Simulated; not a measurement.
**HfZn2: a fit and a missing row**

HfZn2, Fd-3m, a = 7.283 Å. The structure is a COD entry; whether it is the stable form wasn't checked. The program: r2SCAN, PAW, 500 eV, Γ-centred 8×8×8 mesh on 6 atoms, Gaussian smearing 0.10 eV; no spin polarisation. Symmetry fixes shape and atoms, so the cell is only scaled; pressure is positive in compression.

| V (Å³/atom) | P (GPa) |
| --- | --- |
| 14.166 | 20.43 |
| 14.648 | 14.05 |
| 15.131 | 8.60 |
| 15.614 | 3.95 |
| 16.097 | -0.02 |
| 16.580 | ? |
| 17.063 | -6.31 |
| 17.707 | -9.52 |

Question: Take V0 = 16.097 Å³/atom, count pressures from its P0 = -0.02 GPa, fit the third-order Birch–Murnaghan form to the other rows, and predict the missing pressure.

Answer: With the Eulerian strain f = ½[(V0/V)^(2/3) − 1] and y = (P − P0)/[3f(1 + 2f)^(5/2)], the form is the line y = B0 + 1.5 B0 (B0′ − 4) f. Rows (f, y): 0.04446, 123.9; 0.03245, 123.5; 0.02106, 123.1; 0.01026, 122.6; -0.01905, 121.3; -0.03079, 120.6. Means f = 0.009732, y = 122.50; Σ(Δf)² = 0.004321, ΣΔfΔy = 0.1897; the slope is their ratio. y = 122.1 + 43.90 f GPa, so B0 = 122.1 GPa and B0′ = 4 + 2 × (43.90)/(3 × 122.1) = 4.24. At V = 16.580, f = -0.00976, y = 121.67 and P = -3.41 GPa. The run gave -3.41 GPa, the same to the digits shown.

Spin–orbit coupling is left out, which can shift energies with elements as heavy as these.

Wall times with 6 atoms in the input, where recorded: r2SCAN single point (7 runs), 7.1 to 20 s each; r2SCAN cell relaxation, 61 s. They ran on one thread of AMD EPYC 9R45 (Zen 5) or Intel Xeon Platinum 8488C (Sapphire Rapids). Each time covers all that its run computed. The hosts were shared with other jobs. The program was a development build.
